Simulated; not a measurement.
# Ho: equation of state with PBE

Ho:

```
Ho
1.0
     0.00000    2.49425    2.49425
     2.49425    0.00000    2.49425
     2.49425    2.49425    0.00000
Ho
1
Direct
  0.00000 0.00000 0.00000
```

This isn't the form of Ho at room conditions, which is hcp.

```yaml
Program: an electronic-structure code
Task: equation of state
Functional: PBE
Potentials_or_basis: all-electron LAPW, scalar-relativistic
Basis_error_allowed: 0.0005 eV/atom
k_mesh: 9 × 9 × 9
Occupations: fermi-dirac, width 0.05 eV
Spin: collinear spin, ferromagnetic start
Starting_moments: "[4.0] μB"
```

```
Equilibrium volume : 34.67 Å³/atom (rough: see the caveat)
Bulk modulus       : 20 GPa (rough)
```

Energy against volume, from the lowest point:
```
volume (Å³/atom)  energy (meV/atom)
          29.173              66.02
          29.793              48.83
          30.414              34.40
          31.035              22.50
          31.655              12.93
          32.276               5.49
          32.897               0.00
```

All runs of the series together: 120 s on 2 threads of AMD EPYC 9R45 96-Core Processor (Zen 5), with other jobs on the host.

Caveat: the minimum lies near or beyond the end of the volumes run. The state reached can hang on the start; a lower one may exist.
